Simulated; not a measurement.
**AlGaN2: ideal shear of a crystal plane**

All numbers below come from DFT r2SCAN, scalar-relativistic, plane waves, PAW. Cutoff 500 eV, Γ-centred 8×8×3 k-points, Gaussian smearing of 0.05 eV. No spin polarisation. Energies are free energies at this smearing, counted from the undisturbed cell; pressure is positive in compression.

The undisturbed cell (as given, not relaxed at this level; it stands at -0.4 GPa, and it needn't be the usual structure):

```
CELL_PARAMETERS angstrom
-3.14528 0.00000 0.00000
-1.57264 -2.72389 0.00000
0.00000 0.00000 10.19379
ATOMIC_POSITIONS crystal
Al 0.00000 0.00000 0.34738
Al 0.00000 0.00000 0.84738
Ga 0.66667 0.66667 0.09634
Ga 0.66667 0.66667 0.59634
N 0.66667 0.66667 0.90365
N 0.66667 0.66667 0.40365
N 0.00000 0.00000 0.16183
N 0.00000 0.00000 0.66183
```

The cut lies on the cell's a–b face, a (0 0 1) plane (indices in the standard cell, whose axes needn't be the Cartesian ones shown) of area 8.57 Å², between layers 1.96 Å apart. Vector c is tilted by f times 1·a + 1·b (length 5.448 Å) with the atoms' Cartesian places fixed: one unrelaxed fault a cell. The traction is dγ/du, the slope of γ against the slip u in Å.

| f | γ (mJ/m²) | traction (GPa) |
| --- | --- | --- |
| 0.0000 | 0 | 0.0 |
| 0.0833 | 380 | 16.5 |
| 0.1667 | 1404 | 26.2 |
| 0.2500 | 2469 | 17.5 |
| 0.3333 | 2854 | 0.0 |
| 0.4167 | 2672 | -5.0 |
| 0.5000 | 2631 | 4.6 |
| 0.5833 | 3071 | 12.8 |
| 0.6667 | 3462 | 0.0 |
| 0.7500 | 2867 | -24.9 |
| 0.8333 | 1520 | -30.4 |
| 0.9167 | 393 | -17.4 |

**Question.** Read off the first barrier and the stress needed to climb it, and compare with Frenkel's sinusoid.

**Answer.** The first sampled maximum lies at f = 0.333, a slip of 1.82 Å, with γ ≈ 2854 mJ/m², which stands in for the unstable fault energy γ_us, and the steepest sampled slope before it is 26.2 GPa. A sinusoid γ = γ_us sin²(πu/λ) with its maximum there has λ = 3.63 Å and a largest slope πγ_us/λ = 24.7 GPa (1 mJ/m² per Å = 0.01 GPa). The stand-in is too high: a rotation axis of order three or more passes through this point, so the curvature is the same in every direction of the plane and the point is a peak of the γ-surface, which slip goes round.

**Question.** Is there a metastable fault on this line?

**Answer.** The samples dip to a local minimum of 2631 mJ/m² at f = 0.500. It lies off the rotation axes, between two maxima that lie on them, so it is most likely the pass between two peaks of the γ-surface: a saddle for slip across the line, a better estimate of γ_us, and no metastable fault.

The cut is rigid; relaxing the faces lowers these energies and usually the stresses.

Cost: 12 runs of about 7.9 core-minutes in all, on Arm Neoverse V1 (shared hosts).